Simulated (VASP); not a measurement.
# ZnO (zincite): formation energy of a vacancy on the O site

Aim: the formation energy and local structure of a vacancy on the O site in ZnO (zincite). The start is a cell from a database of measured crystal structures.

Method: PBE; plane waves and PAW (Zn, O), in the first sound run; inputs show where later runs differ, in VASP 6.6.1.

**Measured values to reproduce.**

For ZnO, wurtzite (polycrystalline, from oxalate precursor, 298 K), “Local structures of polar wurtzites Zn1-xMgxO studied by Raman and 67Zn/25Mg NMR spectroscopies and by total neutron scattering” (2008, arxiv:0808.0492) gives, by time-of-flight neutron powder diffraction: lattice constant a (a, Rietveld) 3.24945 ± 1e-05 Å; lattice constant c (c, Rietveld) 5.20574 ± 3e-05 Å.

For ZnO, wurtzite (bulk crystal), “Band structure of ZnO from resonant x-ray emission spectroscopy” (2008, arxiv:0805.4641) quotes earlier work: band gap (fundamental direct gap at Gamma, experimental literature value) 3.4 eV [Rounded literature value quoted in passing for comparison with theory; sample, method and …].

## Step 1: The host crystal

Symmetry: P6_3mc, No. 186, hexagonal system. The conventional cell has a = 3.249 Å, b = 3.249 Å, c = 5.206 Å, α = 90.00°, β = 90.00°, γ = 120.00°. Zn has 4 O at 1.97 to 1.98 Å nearest. Nearest to O lie 4 Zn at 1.97 to 1.98 Å. Farther neighbours and most contacts between anions are not listed.

## Step 2: The host at zero pressure

The later steps need the crystal at this functional's own lattice; a raised cutoff keeps the stress reliable while the cell changes.

INCAR

```
SYSTEM = ZnO
PREC = Accurate
ENCUT = 520
EDIFF = 1E-06
NELM = 120
ISMEAR = 0
SIGMA = 0.05
LREAL = .FALSE.
ALGO = Normal
GGA = PE
NBANDS = 24
LORBIT = 11
LWAVE = .FALSE.
LCHARG = .FALSE.
IBRION = 2
NSW = 40
ISIF = 3
EDIFFG = -0.02
POTIM = 0.4
```

POSCAR

```
ZnO
1.0
    3.2493080000      0.0000000000      0.0000000000
   -1.6246540000      2.8139832727      0.0000000000
    0.0000000000      0.0000000000      5.2057090000
Zn O
2 2
Direct
    0.6666666667      0.3333333333      0.0000000000
    0.3333333333      0.6666666667      0.5000000000
    0.3333333333      0.6666666667      0.8790100000
    0.6666666667      0.3333333333      0.3790100000
```

KPOINTS

```
Automatic mesh
0
Gamma
5 5 3
0 0 0
```

PAW data sets: Zn and O (PBE family, release 64).

Run with:

```bash
export OMP_NUM_THREADS=5
mpirun -np 1 vasp_std
```

Output:

```text
[banner, memory and clock lines left out]
running    1 mpi-ranks, on    1 nodes
 distrk:  each k-point on    1 cores,    1 groups
 distr:  one band on    1 cores,    1 groups
 Offloading initialized ...    1 GPUs detected
 POSCAR found type information on POSCAR ZnO
 POSCAR found :  2 types and       4 ions
 LDA part: xc-table for (Slater+PW92), standard interpolation
 POSCAR, INCAR and KPOINTS ok, starting setup
 FFT: planning ... GRIDC
 FFT: planning ... GRID_SOFT
 FFT: planning ... GRID
 WAVECAR not read
 entering main loop
       N       E                     dE             d eps       ncg     rms          rms(c)
DAV:   1     0.291665946929E+03    0.29167E+03   -0.18405E+04   480   0.218E+03
DAV:   2     0.779138370686E+01   -0.28387E+03   -0.27008E+03   536   0.425E+02
DAV:   3    -0.206117225514E+02   -0.28403E+02   -0.28173E+02   544   0.142E+02
DAV:   4    -0.210604852259E+02   -0.44876E+00   -0.44840E+00   568   0.189E+01
DAV:   5    -0.210631330246E+02   -0.26478E-02   -0.26478E-02   552   0.139E+00    0.147E+01
DAV:   6    -0.176599594294E+02    0.34032E+01   -0.90367E+00   808   0.665E+01    0.907E+00
DAV:   7    -0.178447213416E+02   -0.18476E+00   -0.27463E+00   496   0.181E+01    0.537E+00
DAV:   8    -0.178596576376E+02   -0.14936E-01   -0.61117E-01   728   0.796E+00    0.166E+00
DAV:   9    -0.178070756908E+02    0.52582E-01   -0.12911E-01   744   0.676E+00    0.307E-01
DAV:  10    -0.178101573468E+02   -0.30817E-02   -0.44563E-02   496   0.146E+00    0.143E-01
DAV:  11    -0.178101526490E+02    0.46978E-05   -0.94705E-04   616   0.337E-01    0.305E-02
DAV:  12    -0.178102096878E+02   -0.57039E-04   -0.76591E-05   592   0.102E-01    0.298E-02
DAV:  13    -0.178102062871E+02    0.34007E-05   -0.19576E-05   600   0.922E-02    0.114E-02
DAV:  14    -0.178102053193E+02    0.96782E-06   -0.88496E-06   584   0.371E-02
   1 F= -.17810205E+02 E0= -.17810205E+02  d E =-.178102E+02
 curvature:   0.00 expect dE= 0.000E+00 dE for cont linesearch  0.000E+00
 trial: gam= 0.00000 g(F)=  0.866E-03 g(S)=  0.926E-01 ort = 0.000E+00 (trialstep = 0.100E+01)
 search vector abs. value=  0.934E-01
 bond charge predicted
       N       E                     dE             d eps       ncg     rms          rms(c)
DAV:   1    -0.188309502210E+02   -0.10207E+01   -0.14645E+01   568   0.737E+01    0.720E+00
DAV:   2    -0.179604304315E+02    0.87052E+00   -0.28417E+00   608   0.310E+01    0.273E+00
DAV:   3    -0.178776245084E+02    0.82806E-01   -0.90833E-02   624   0.870E+00    0.157E+00
DAV:   4    -0.178467564896E+02    0.30868E-01   -0.38277E-02   704   0.301E+00    0.192E-01
DAV:   5    -0.178467733856E+02   -0.16896E-04   -0.87686E-03   504   0.882E-01    0.575E-02
DAV:   6    -0.178467715243E+02    0.18613E-05   -0.22194E-04   608   0.368E-01    0.281E-02
DAV:   7    -0.178467888901E+02   -0.17366E-04   -0.80899E-05   736   0.102E-01    0.155E-02
DAV:   8    -0.178467865190E+02    0.23711E-05   -0.21474E-05   552   0.689E-02    0.259E-03
DAV:   9    -0.178467866445E+02   -0.12557E-06   -0.72351E-07   264   0.217E-02
   2 F= -.17846787E+02 E0= -.17846787E+02  d E =-.365813E-01
 trial-energy change:   -0.036581  1 .order   -0.037236   -0.093427    0.018955
 step:   0.8263(harm=  0.8313)  dis= 0.00239  next Energy=   -17.848436 (dE=-0.382E-01)
 bond charge predicted
       N       E                     dE             d eps       ncg     rms          rms(c)
DAV:   1    -0.178789426117E+02   -0.32156E-01   -0.43408E-01   584   0.122E+01    0.128E+00
DAV:   2    -0.178515642737E+02    0.27378E-01   -0.98576E-02   592   0.647E+00    0.451E-01
DAV:   3    -0.178492419461E+02    0.23223E-02   -0.16878E-03   648   0.107E+00    0.252E-01
DAV:   4    -0.178483232866E+02    0.91866E-03   -0.99998E-04   728   0.494E-01    0.248E-02
DAV:   5    -0.178483350162E+02   -0.11730E-04   -0.24249E-04   496   0.141E-01    0.974E-03
DAV:   6    -0.178483348497E+02    0.16642E-06   -0.64025E-06   568   0.693E-02
   3 F= -.17848335E+02 E0= -.17848335E+02  d E =-.381295E-01
 curvature:  -0.42 expect dE=-0.281E-04 dE for cont linesearch -0.667E-06
 trial: gam= 0.00487 g(F)=  0.145E-06 g(S)=  0.674E-04 ort =-0.387E-03 (trialstep = 0.965E+00)
 search vector abs. value=  0.660E-04
 reached required accuracy - stopping structural energy minimisation
```

It took 23 s on 1 × NVIDIA H100 80GB HBM3, 81559 MiB with 1 MPI rank of AMD EPYC 7R13 (Zen 3), card shared with another run, shared host; peak memory 1.7 GiB.

The logs omit lines about the potential files and the build; timing stands in the text.

From OUTCAR (step 2):

```text
ion  position               nearest neighbor table
   1  0.667  0.333  0.000-   4 1.97   3 1.98   3 1.98   3 1.98
   2  0.333  0.667  0.500-   3 1.97   4 1.98   4 1.98   4 1.98
   3  0.333  0.667  0.879-   2 1.97   1 1.98   1 1.98   1 1.98
   4  0.667  0.333  0.379-   1 1.97   2 1.98   2 1.98   2 1.98

  LATTYP: Found a hexagonal cell.
 ALAT       =     3.2493080000
 C/A-ratio  =     1.6020977390

 Subroutine GETGRP returns: Found 12 space group operations
 (whereof  6 operations were pure point group operations)

The static configuration has the point symmetry C_3v.
 The point group associated with its full space group is C_6v.

 Found     10 irreducible k-points:

   k-points           NKPTS =     10   k-points in BZ     NKDIM =     10   number of bands    NBANDS=     24

   dimension x,y,z NGX =    24 NGY =   24 NGZ =   40
   dimension x,y,z NGXF=    48 NGYF=   48 NGZF=   80

   ENCUT  =  520.0 eV  38.22 Ry    6.18 a.u.   6.04  6.04  9.68*2*pi/ulx,y,z

   NELECT =      36.0000    total number of electrons

 k-points in reciprocal lattice and weights: Automatic mesh
   0.00000000  0.00000000  0.00000000       0.013
   0.20000000  0.00000000  0.00000000       0.080
   0.40000000  0.00000000  0.00000000       0.080
   0.20000000  0.20000000  0.00000000       0.080
   0.40000000  0.20000000  0.00000000       0.080
   0.00000000  0.00000000  0.33333333       0.027
   0.20000000  0.00000000  0.33333333       0.160
   0.40000000  0.00000000  0.33333333       0.160
   0.20000000  0.20000000  0.33333333       0.160
   0.40000000  0.20000000  0.33333333       0.160

 average (electrostatic) potential at core
       1 -36.1194       2 -36.1194       3 -73.3681       4 -73.3681

 E-fermi :   1.1570

 k-point     1 :       0.0000    0.0000    0.0000
  band No.  band energies     occupation
    ...
     14       0.0941      2.00000
     15       0.0942      2.00000
     16       0.7676      2.00000
     17       0.8411      2.00000
     18       0.8411      2.00000
     19       1.5581      0.00000
     20       5.8890      0.00000
     21       8.9158      0.00000
     22      13.4960      0.00000
     23      13.4960      0.00000
    ...

 k-point     2 :       0.2000    0.0000    0.0000
  band No.  band energies     occupation
    ...
     14      -1.1044      2.00000
     15      -0.5086      2.00000
     16      -0.3639      2.00000
     17       0.5124      2.00000
     18       0.5875      2.00000
     19       3.4140      0.00000
     20       7.1914      0.00000
     21       8.9126      0.00000
     22      10.9969      0.00000
     23      12.7232      0.00000
    ...

 k-point     3 :       0.4000    0.0000    0.0000
  band No.  band energies     occupation
    ...
     14      -2.4489      2.00000
     15      -1.7120      2.00000
     16      -1.1419      2.00000
     17      -0.1772      2.00000
     18       0.1347      2.00000
     19       5.7291      0.00000
     20       8.2226      0.00000
     21       8.3576      0.00000
     22       9.1602      0.00000
     23      11.3585      0.00000
    ...

  Total       -0.0463140     -0.0463140      0.0519301      0.0000000      0.0000000      0.0000000
  in kB       -1.4946956     -1.4946956      1.6759438      0.0000000      0.0000000      0.0000000
  external PRESSURE =      -0.4378158 kB  Pullay stress =       0.0000000 kB

  energy-cutoff  :      520.00
  volume of cell :       49.64
      direct lattice vectors                 reciprocal lattice vectors
     3.290849329  0.000000000  0.000000000     0.303872922  0.175441113 -0.000000000
    -1.645424664  2.849959119  0.000000000     0.000000000  0.350882226  0.000000000
     0.000000000  0.000000000  5.293267143     0.000000000 -0.000000000  0.188919239

 POSITION                                       TOTAL-FORCE (eV/Angst)
 -----------------------------------------------------------------------------------
      1.64542      0.94999      5.29083         0.000000     -0.000000      0.000969
     -0.00000      1.89997      2.64419        -0.000000      0.000000      0.000969
     -0.00000      1.89997      4.65527         0.000000      0.000000     -0.000969
      1.64542      0.94999      2.00864        -0.000000     -0.000000     -0.000969
 -----------------------------------------------------------------------------------
    total drift:                               -0.000001     -0.000001      0.000161

  FREE ENERGIE OF THE ION-ELECTRON SYSTEM (eV)
  ---------------------------------------------------
  free  energy   TOTEN  =       -17.8483348497 eV

  energy  without entropy=      -17.8483348497  energy(sigma->0) =      -17.84833485

 reached required accuracy - stopping structural energy minimisation

 total charge
# of ion       s       p       d       tot
------------------------------------------
    1        0.446   0.452   9.890  10.789
    2        0.446   0.452   9.890  10.789
    3        1.551   3.437   0.000   4.988
    4        1.551   3.437   0.000   4.988
--------------------------------------------------
tot          3.993   7.779  19.781  31.553

[... 3 further parts left out ...]
```

The gap is read on the k-mesh alone, so it is an upper bound where the band edges lie off the mesh. The run keeps the 12 symmetry operations of its start, so it cannot find a distortion of lower symmetry.

Step by step:

```tsv
step	energy less that of the first step (eV)	largest force (eV/Å)	pressure (GPa)	volume (Å³)
1	0.0000	0.0749	5.97	47.60
2	-0.0366	0.0122	-1.18	50.08
3	-0.0381	0.0010	-0.04	49.64
```

```tsv
conventional cell, symmetrised	before	after	change
a (Å)	3.249	3.291	+1.3 %
b (Å)	3.249	3.291	+1.3 %
c (Å)	5.206	5.293	+1.7 %
volume (Å³/atom)	11.90	12.41	+4.3 %
```

The relaxed structure:

```
Zn O
1.0
     3.29085    0.00000    0.00000
    -1.64542    2.84996    0.00000
     0.00000    0.00000    5.29327
Zn O
2 2
Direct
  0.66667 0.33333 0.99954
  0.33333 0.66667 0.49954
  0.33333 0.66667 0.87947
  0.66667 0.33333 0.37947
```

A gap read on the k-mesh alone can miss the band edges.

Numbers from this step:

- electronic cycles: 29
- electrons: 36
- free energy (TOTEN): -17.85 eV
- Fermi energy: 1.157 eV
- labelled metallic, from the levels on this mesh: no
- gap on the k-mesh: 0.7170 eV
- least direct gap on the k-mesh: 0.7170 eV

The run ended after 3 ionic steps, 0.038 eV below its first step, once forces and stress met EDIFFG = -0.02.

[end of part 1 of 14]

[Lines on the potential files, build, host, timing and source positions are cut from VASP's logs without a mark.]

[Logs are printed without paths, hosts, clocks, repeated set-up lines and the standing remarks that a program may print on its own settings, such as how far it seeks lower states.]

[Hosts, paths, dates, database ids (printed as entryN), source tags and the programs' standing remarks are cut or masked in the printed files.]

[In band tables of VASP the shares of atoms and orbitals are scaled to a sum of 1 inside the atoms' spheres.]

[Runs that stopped without an error message from VASP are left out.]
